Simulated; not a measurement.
A crystal relaxed with r2SCAN in a PAW code has space group P3m1 (No. 156) and a = 4.449 Å, c = 5.150 Å.

```tsv
atom	site	x	y	z
Sr	1a	0.0000	0.0000	0.0021
Xx	1c	0.6667	0.3333	0.5997
Sn	1b	0.3333	0.6667	0.4551
H	1c	0.6667	0.3333	0.9324
```

With r2SCAN the valence top lies at A and the conduction bottom at k = (0, 0.432, -0.161), 0.76 eV higher; the smallest vertical gap, at A, is 0.91 eV. HSE06 gives an indirect gap of 0.89 eV, from A to k = (0, 0.432, -0.161); the least direct gap is 1.20 eV at A. Meshes: r2SCAN 6×6×6, HSE06 6×6×4.

Q: Which element is Xx?
A. In
B. Tl
C. Ga
D. Al

A: C. Xx is Ga: a 4-atom cell of SrGaSnH (P3m1) from a materials database. Sr is surrounded by 3 H at 2.59 Å; Ga is surrounded by 1 H at 1.71 Å and 3 Sn at 2.67 Å; Sn is surrounded by 3 Ga at 2.67 Å; H is surrounded by 1 Ga at 1.71 Å and 3 Sr at 2.59 Å.

Spin-unpolarised throughout; all numbers are computed.

Spin-orbit coupling is left out, which matters wherever the heavy atoms make up the band edges.

Where an edge lies off the special points, it is a point of the mesh or the k point where a search put PBE's edge or least direct gap, reused for the other functionals, whose own edges may lie a little apart.

Coordinates of k points refer to the reciprocal vectors of the primitive cell of the runs.

The meshes of the hybrids are coarse, so their gaps aren't converged to the digits shown.

Timing: 7 timed runs behind this (inputs of 4 atoms) needed 5.4 s to 2.9 min of wall time each (median 20 s), on 2 threads of Arm Neoverse V1. Among them: PBE band structure, 9.5 s; r2SCAN single point, 13 s; PBE relaxation, 20 s; r2SCAN relaxation, 49 s; HSE06 single point, 2.9 min. This isn't a like-for-like benchmark. The hosts were shared, and the program was a development build.
